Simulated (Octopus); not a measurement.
# Ag (Fm-3m) in Octopus: further runs

The runs below take Ag through single point, with PBE.

Everything below comes from runs of Octopus 16.4. Logs are shortened: lines on timing, memory, paths and dates and some standing lists are left out, and cuts for length are marked.

## (1) The structure

It takes space group Fm-3m (No. 225, cubic). The conventional cell has a = 4.085 Å, b = 4.085 Å, c = 4.085 Å, α = 90.00°, β = 90.00°, γ = 90.00°. Ag (site symmetry m-3m) has 12 Ag at 2.89 Å as nearest neighbours.

## (2) Single point, PBE, 17.05 Å³/atom

inp

```
CalculationMode = gs
UnitsOutput = eV_Angstrom
PeriodicDimensions = 3
ExperimentalFeatures = yes
PseudopotentialSet = pseudodojo_pbe
%LatticeParameters
 1*angstrom | 1*angstrom | 1*angstrom
%
%LatticeVectors
 0 | 2.04275 | 2.04275
 2.04275 | 0 | 2.04275
 2.04275 | 2.04275 | 0
%
%ReducedCoordinates
 "Ag" | 0 | 0 | 0
%
%Spacing
 0.13131294*angstrom | 0.13131294*angstrom | 0.13131294*angstrom
%
DerivativesOrder = 8
%KPointsGrid
 11 | 11 | 11
%
KPointsUseSymmetries = yes
XCFunctional = gga_x_pbe + gga_c_pbe
SmearingFunction = fermi_dirac
Smearing = 0.05*eV
ExtraStates = 7
Eigensolver = chebyshev_filter
ConvRelDens = 1e-6
MaximumIter = 120
%Output
 density | cube
 elf | cube
 potential | cube
%
```

Potentials or basis: pseudodojo_pbe (PseudoDojo 0.5, PBE).

The run is started by

```console
$ OMP_NUM_THREADS=1 octopus > out.log
```

out.log:

```text
Running octopus

[... 13 lines left out ...]

Input: [AllElectronType = no]
Input: [PseudopotentialSet = pseudodojo_pbe]
Reading Coordinates from ReducedCoordinates block

****************************** Species *******************************
  Species 'Ag'
    type             : pseudopotential
    file             : 'Ag.upf'
    file format      : UPF2
    valence charge   : 19.0
    atomic number    :  47
    form on file     : kleinman-bylander
    lmax             : 2
    llocal           : -1
    projectors per l : 2
    total projectors : 6
    application form : kleinman-bylander
    orbitals         : 10
    bound orbitals   : 10

**********************************************************************

***************************** Symmetries *****************************
Space group No.  225
International: Fm-3m
Schoenflies: Oh^5
Info: The system has    48 symmorphic symmetries that can be used.
  Index                Rotation matrix                      Fractional translations
    1 :     1   0   0     0   1   0     0   0   1      0.000000    0.000000    0.000000
    2 :    -1   0   0     0  -1   0     0   0  -1      0.000000    0.000000    0.000000
    3 :     1   0  -1     1   0   0     1  -1   0      0.000000    0.000000    0.000000
    4 :    -1   0   1    -1   0   0    -1   1   0      0.000000    0.000000    0.000000
    5 :     0   1  -1     1   0  -1     0   0  -1      0.000000    0.000000    0.000000
    6 :     0  -1   1    -1   0   1     0   0   1      0.000000    0.000000    0.000000
[... 40 lines left out ...]
   47 :     0   1  -1    -1   1   0     0   1   0      0.000000    0.000000    0.000000
   48 :     0  -1   1     1  -1   0     0  -1   0      0.000000    0.000000    0.000000
Info: The system also has     0 nonsymmorphic symmetries (not used for electrons).
**********************************************************************

Input: [CurvMethod = curv_affine]
Input: [DerivativesStencil = stencil_stargeneral]

****************************** Lattice *******************************
  Lattice Vectors [A]
    0.000000    2.042750    2.042750
    2.042750    0.000000    2.042750
    2.042750    2.042750    0.000000
  Cell volume =            17.0481 [A^3]
  Reciprocal-Lattice Vectors [A^-1]
   -1.537923    1.537923    1.537923
    1.537923   -1.537923    1.537923
    1.537923    1.537923   -1.537923
  Cell angles [degree]
    alpha =   60.000
    beta  =   60.000
    gamma =   60.000
**********************************************************************

Checking if the generated full k-point grid is symmetric

    56 k-points generated from parameters :
 ---------------------------------------------------
    n =   11   11   11

    s1  =  0.50  0.50  0.50

   index |      weight  |             coordinates              |
       1 |     0.000751 |    0.000000    0.000000    0.000000  |
       2 |     0.006011 |    0.090909    0.000000    0.000000  |
       3 |     0.004508 |    0.090909    0.090909    0.000000  |
       4 |     0.009016 |   -0.090909    0.090909    0.000000  |
       5 |     0.018032 |   -0.090909    0.090909    0.090909  |
       6 |     0.006011 |    0.181818    0.000000    0.000000  |
[... 48 lines left out ...]
      55 |     0.004508 |    0.454545    0.454545    0.000000  |
      56 |     0.009016 |   -0.454545    0.454545    0.000000  |

Input: [SmearingFunction = fermi_dirac]
Input: [SymmetrizeDensity = yes]

******************************* States *******************************
Total electronic charge  =       19.000
Number of states         =       17
States block-size        =        4
**********************************************************************
[... 5 lines left out ...]
Simulation Box:
  Type = parallelepiped
  Lengths [A] = (   2.889,   2.889,   2.889)
Main mesh:
  Spacing [A] = ( 0.131, 0.131, 0.131)    volume/point [A^3] =      0.00160
  # inner mesh =      10648
  # total mesh =      42920
  Grid Cutoff [eV] =  2180.758472    Grid Cutoff [Ry] =   160.282805
**********************************************************************

[... 70 lines left out ...]
** Warning:
**   Cannot do LCAO for all states because there are not enough atomic orbitals.
**   Required: 17. Available: 10. 7 orbitals will be randomized.

Info: Unnormalized total charge =     18.998231
Info: Renormalized total charge =     19.000000

** Warning:
**   Symmetrization discrepancy ratio (scalar) =  1.81484E-05

Info: Setting up Hamiltonian.
Info: Performing initial LCAO calculation with     10 orbitals.
Info: Getting Hamiltonian matrix elements.

Eigenvalues [eV]
 #st  Spin   Eigenvalue      Occupation
#k =       1, k = (  0.000000,  0.000000,  0.000000)
   1   --   -84.141855       2.000000
   2   --   -47.611197       2.000000
   3   --   -47.611197       2.000000
   4   --   -47.610197       2.000000
   5   --    -1.097962       2.000000
   6   --     2.603385       2.000000
   7   --     2.603385       2.000000
   8   --     2.603842       2.000000
   9   --     3.695588       2.000000
  10   --     3.695588       2.000000
#k =       2, k = (  0.090909,  0.000000,  0.000000)
   1   --   -84.091265       2.000000
   2   --   -47.601276       2.000000
   3   --   -47.600393       2.000000
   4   --   -47.515113       2.000000
   5   --    -0.836563       2.000000
   6   --     2.903144       2.000000
   7   --     2.903630       2.000000
   8   --     3.127614       2.000000
   9   --     4.086775       2.000000
  10   --     4.086851       2.000000
[... 54 further k-points ...]
Fermi energy =    19.193490 eV
Generating random wavefunctions for states       11 and above
Orthogonalizing wavefunctions.
Info: Ground-state restart information will be written to 'restart/gs'.
Info: SCF using complex wavefunctions.
Info: Starting SCF iteration.

** Warning:
**   Symmetrization discrepancy ratio (scalar) =  4.74974E-02

*********************** SCF CYCLE ITER #    1 ************************
 etot  = -4.16480918E+03 abs_ev   =  8.75E+01 rel_ev   =  2.07E-01
 ediff =        1.53E+02 abs_dens =  7.94E-01 rel_dens =  4.18E-02
Matrix vector products: 1400
Converged eigenvectors: 0

#  State  KPoint  Eigenvalue [eV]  Occupation    Error
      1       1      -84.143327    2.000000   ( 1.7E-07)
      1       2      -84.141874    2.000000   ( 1.2E-05)
      1       3      -84.141390    2.000000   ( 2.6E-05)
      1       4      -84.139606    2.000000   ( 2.3E-05)
      1       5      -84.138307    2.000000   ( 3.3E-05)
      1       6      -84.137974    2.000000   ( 3.6E-05)
      1      10      -84.136195    2.000000   ( 4.3E-05)
      1       7      -84.135303    2.000000   ( 2.5E-05)
[... 23 lines left out ...]
     17      47       39.995577    0.000000   ( 1.6E-01)
     17      25       40.218959    0.000000   ( 1.6E-01)
     17      50       40.354734    0.000000   ( 1.9E-01)
     17      56       41.169084    0.000000   ( 1.5E-01)
     17      54       41.629451    0.000000   ( 1.6E-01)
     17      45       42.283256    0.000000   ( 1.7E-01)
     17      55       43.018588    0.000000   ( 1.7E-01)
     17      49       43.387819    0.000000   ( 1.9E-01)

Density of states:

--------------------%-------------------------------------------------
--------------------%-------------------------------------------------
--------------------%--------------------------%----------------------
--------------------%--------------------------%----------------------
--------------------%--------------------------%----------------------
--------------------%--------------------------%%---------------------
--------------------%-------------------------%%%---------------------
%-------------------%-------------------------%%%---------------------
%-------------------%-------------------------%%%-------%-%%--%%%-----
%-------------------%-------------------------%%%%%%%%%%%%%%%%%%%%%%--
                                                 ^

Fermi energy =     7.035477 eV

**********************************************************************

*********************** SCF CYCLE ITER #    2 ************************
 etot  = -4.20892826E+03 abs_ev   =  1.60E+01 rel_ev   =  3.66E-02
 ediff =        1.62E+00 abs_dens =  3.51E-01 rel_dens =  1.85E-02
Matrix vector products: 1400
Converged eigenvectors: 0
[... 103 lines left out ...]
*********************** SCF CYCLE ITER #   11 ************************
 etot  = -4.21827661E+03 abs_ev   =  4.91E-05 rel_ev   =  1.11E-07
 ediff =        3.70E-06 abs_dens =  6.28E-07 rel_dens =  3.31E-08
Matrix vector products: 1400
Converged eigenvectors: 42

#  State  KPoint  Eigenvalue [eV]  Occupation    Error
      1       1      -85.600828    2.000000   ( 1.0E-07)
      1       2      -85.599459    2.000000   ( 1.0E-07)
      1       3      -85.599003    2.000000   ( 7.4E-08)
      1       4      -85.597323    2.000000   ( 7.4E-08)
      1       5      -85.596100    2.000000   ( 7.4E-08)
      1       6      -85.595787    2.000000   ( 1.0E-07)
      1      10      -85.594111    2.000000   ( 7.3E-08)
      1       7      -85.593271    2.000000   ( 1.0E-07)
[... 23 lines left out ...]
     17      45       37.177374    0.000000   ( 6.9E-02)
     17      42       37.284952    0.000000   ( 7.2E-02)
     17      46       37.507023    0.000000   ( 5.5E-02)
     17      49       37.804866    0.000000   ( 4.6E-02)
     17      53       38.424639    0.000000   ( 2.0E-02)
     17      56       39.356861    0.000000   ( 1.3E-02)
     17      54       39.773556    0.000000   ( 8.9E-02)
     17      55       41.285661    0.000000   ( 9.0E-02)

Density of states:

--------------------%-------------------------------------------------
--------------------%---------------------------%---------------------
--------------------%---------------------------%---------------------
--------------------%--------------------------%%---------------------
--------------------%--------------------------%%---------------------
--------------------%--------------------------%%---------------------
--------------------%--------------------------%%---------------------
%-------------------%--------------------------%%---------------%-----
%-------------------%--------------------------%%-------%%%%%-%%%%----
%-------------------%--------------------------%%%%%%%%%%%%%%%%%%%%---
                                                  ^

Fermi energy =     6.655574 eV

**********************************************************************

Info: SCF converged in   11 iterations

** Warning:
**   Some of the states are not fully converged!

Info: Number of matrix-vector products:      15400
Info: Writing output to static/

Info: Finished writing information to 'restart/gs'.

Octopus emitted 16 warnings.
```

It took 98 s on 1 thread of AMD EPYC 9R45 (Zen 5), shared host; peak memory 0.76 GiB.

Results:

```
Free energy            : -4218.2794 eV
Band gap on the k mesh : none (metal or under the smearing width)
```

## (3) Single point, PBE, 17.05 Å³/atom

inp, as its differences from that of step 2:

```diff
@@ -4,3 +4,3 @@
 ExperimentalFeatures = yes
-PseudopotentialSet = pseudodojo_pbe
+PseudopotentialSet = sg15
 %LatticeParameters
@@ -28,5 +28,6 @@
 ExtraStates = 7
-Eigensolver = chebyshev_filter
+Eigensolver = rmmdiis
 ConvRelDens = 1e-6
 MaximumIter = 120
+SCFCalculateStress = yes
 %Output
```

Potentials or basis: sg15 (PBE).

The run is started by

```console
$ OMP_NUM_THREADS=1 octopus > out.log
```

Run time: 5 min. Hardware: 1 thread of AMD EPYC 9R45 (Zen 5), shared host; peak memory 0.74 GiB.

It converged, with:

```yaml
Free_energy: -3913.5721 eV
Pressure: 4.6 GPa
Band_gap_on_the_k_mesh: none (metal or under the smearing width)
```

## (4) Single point, PBE, 17.05 Å³/atom

inp, as its differences from that of step 3:

```diff
@@ -4,3 +4,3 @@
 ExperimentalFeatures = yes
-PseudopotentialSet = sg15
+PseudopotentialSet = pseudodojo_pbesol
 %LatticeParameters
@@ -28,6 +28,5 @@
 ExtraStates = 7
-Eigensolver = rmmdiis
+Eigensolver = chebyshev_filter
 ConvRelDens = 1e-6
 MaximumIter = 120
-SCFCalculateStress = yes
 %Output
```

Potentials or basis: pseudodojo_pbesol (PseudoDojo 0.4, PBEsol).

The run is started by

```console
$ OMP_NUM_THREADS=1 octopus > out.log
```

Run time: 99 s. Hardware: 1 thread of AMD EPYC 9R45 (Zen 5), shared host; peak memory 0.76 GiB.

It converged, with:

```
Free energy            : -4220.1099 eV
Band gap on the k mesh : none (metal or under the smearing width)
```

Caveat: the potentials were made for another functional, which shifts forces and pressure.

## (5) Single point, PBE, 17.05 Å³/atom

inp, as its differences from that of step 4:

```diff
@@ -4,3 +4,3 @@
 ExperimentalFeatures = yes
-PseudopotentialSet = pseudodojo_pbesol
+PseudopotentialSet = pseudodojo_lda
 %LatticeParameters
@@ -31,6 +31 @@
 MaximumIter = 120
-%Output
- density | cube
- elf | cube
- potential | cube
-%
```

Potentials or basis: pseudodojo_lda (PseudoDojo 0.4, LDA).

The run is started by

```console
$ OMP_NUM_THREADS=1 octopus > out.log
```

Run time: 94 s. Hardware: 1 thread of AMD EPYC 9R45 (Zen 5), shared host; peak memory 0.76 GiB.

Results (log left out):

| Property | Result |
| --- | --- |
| Free energy | -4223.5220 eV |
| Band gap on the k mesh | none (metal or under the smearing width) |

Caveat: the potentials were made for another functional, which shifts forces and pressure.

## (6) Single point, PBE, 17.05 Å³/atom

inp, as its differences from that of step 5:

```diff
@@ -4,3 +4,3 @@
 ExperimentalFeatures = yes
-PseudopotentialSet = pseudodojo_lda
+PseudopotentialSet = hgh_lda
 %LatticeParameters
@@ -31 +31,7 @@
 MaximumIter = 120
+SCFCalculateStress = yes
+%Output
+ density | cube
+ elf | cube
+ potential | cube
+%
```

Potentials or basis: hgh_lda (LDA).

The run is started by

```console
$ OMP_NUM_THREADS=1 octopus > out.log
```

Wall time 3.9 min (1 thread of AMD EPYC 9R45 (Zen 5), shared host); peak memory 0.61 GiB.

Results (log left out):

```yaml
Free_energy: -12.3874 eV
Pressure: -39.7 GPa
Band_gap_on_the_k_mesh: none (metal or under the smearing width)
```

Caveat: this is an older set of potentials, less accurate than current ones; the pressure on the cell as given is tens of GPa; the potentials were made for another functional, which shifts forces and pressure.

## (7) Single point, PBE, 17.05 Å³/atom

inp, as its differences from that of step 6:

```diff
@@ -4,3 +4,3 @@
 ExperimentalFeatures = yes
-PseudopotentialSet = hgh_lda
+PseudopotentialSet = hgh_lda_sc
 %LatticeParameters
@@ -32,6 +32 @@
 SCFCalculateStress = yes
-%Output
- density | cube
- elf | cube
- potential | cube
-%
```

Potentials or basis: hgh_lda_sc (LDA, semicore).

The run is started by

```console
$ OMP_NUM_THREADS=1 octopus > out.log
```

Wall time 1.7 min (1 thread of AMD EPYC 9R45 (Zen 5), shared host); peak memory 0.64 GiB.

The run converged. Its results:

| Property | Result |
| --- | --- |
| Free energy | -1008.8427 eV |
| Pressure | 3.0 GPa |
| Band gap on the k mesh | none (metal or under the smearing width) |

Caveat: this is an older set of potentials, less accurate than current ones; the potentials were made for another functional, which shifts forces and pressure.

## (8) Single point, PBE, 17.05 Å³/atom

inp, as its differences from that of step 7:

```diff
@@ -4,3 +4,6 @@
 ExperimentalFeatures = yes
-PseudopotentialSet = hgh_lda_sc
+PseudopotentialSet = none
+%Species
+ "Ag" | species_pseudo | file | "Ag.upf"
+%
 %LatticeParameters
@@ -31,2 +34 @@
 MaximumIter = 120
-SCFCalculateStress = yes
```

Potentials or basis: PseudoDojo 0.5 stringent (PBE).

The run is started by

```console
$ OMP_NUM_THREADS=1 octopus > out.log
```

Run time: 100 s. Hardware: 1 thread of AMD EPYC 9R45 (Zen 5), shared host; peak memory 0.76 GiB.

The run converged. Its results:

```yaml
Free_energy: -4218.2794 eV
Band_gap_on_the_k_mesh: none (metal or under the smearing width)
```

## (9) Single point, PBE, 17.05 Å³/atom

inp, as its differences from that of step 8:

```diff
@@ -34 +34,6 @@
 MaximumIter = 120
+%Output
+ density | cube
+ elf | cube
+ potential | cube
+%
```

Potentials or basis: SPMS 1.0 (PBE).

The run is started by

```console
$ OMP_NUM_THREADS=1 octopus > out.log
```

Run time: 1.8 min. Hardware: 1 thread of AMD EPYC 9R45 (Zen 5), shared host; peak memory 0.77 GiB.

The run converged. Its results:

| Item | Value |
| --- | --- |
| Free energy | -4047.7042 eV |
| Band gap on the k mesh | none (metal or under the smearing width) |

## (10) Single point, PBE, 17.05 Å³/atom

inp is that of step 9.

Potentials or basis: in-house norm-conserving set, PBE, scalar relativistic.

The run is started by

```console
$ OMP_NUM_THREADS=1 octopus > out.log
```

It took 1.7 min on 1 thread of AMD EPYC 9R45 (Zen 5), shared host; peak memory 0.77 GiB.

It converged, with:

```
Free energy            : -4215.0102 eV
Band gap on the k mesh : none (metal or under the smearing width)
```
